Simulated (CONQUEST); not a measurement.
Crystal: Ag.

```
CELL_PARAMETERS angstrom
2.88888 0.00000 0.00000
0.00000 2.88888 0.00000
0.00000 0.00000 4.08550
ATOMIC_POSITIONS crystal
Ag 0.00000 0.00000 0.00000
Ag 0.50000 0.50000 0.50000
```

| Property | Result |
| --- | --- |
| Program | CONQUEST 1.3 |
| Task | single point |
| Functional | PBE |
| Potentials or basis | PseudoDojo NC PBE, DZ, grid cutoff 120 Ha |
| k mesh | 9 × 9 × 7 |
| Occupations | fermi-dirac, width 0.05 eV |
| Spin | no spin polarisation |

On this cell: pressure 4.4 GPa; largest force zero by symmetry; band gap on the k mesh none (metal or under the smearing width).

The same run follows on a disturbed copy (atoms of the box moved at random, drawn with an rms of 0.05 Å):

```
Ag
1.0
     2.88888    0.00000    0.00000
     0.00000    2.88888    0.00000
     0.00000    0.00000    4.08550
Ag
2
Direct
  0.99291 0.97684 0.98912
  0.51069 0.49222 0.51112
```

Task: What changes?

Result: The energy (extrapolated to zero smearing) moves by +20.1 meV/atom; pressure 5.2 GPa; largest force 0.755 eV/Å; band gap on the k mesh none (metal or under the smearing width).

Forces on the atoms (eV/Å):
```
Ag   0.158  0.151  0.723
Ag  -0.157 -0.152 -0.723
```

Caveats: the atomic basis is small; the basis of atomic orbitals isn't converged, which shifts pressures, moduli and gaps; the run breaks the cell's symmetry a little (some runs).

Timing: of two timed runs behind this (PBE single point), the shorter needed 31 s of wall time and the longer 33 s, on one thread of Intel Xeon 6975P-C (Granite Rapids). Launch command: `Conquest`. The hosts were shared with other jobs, which can slow a run.
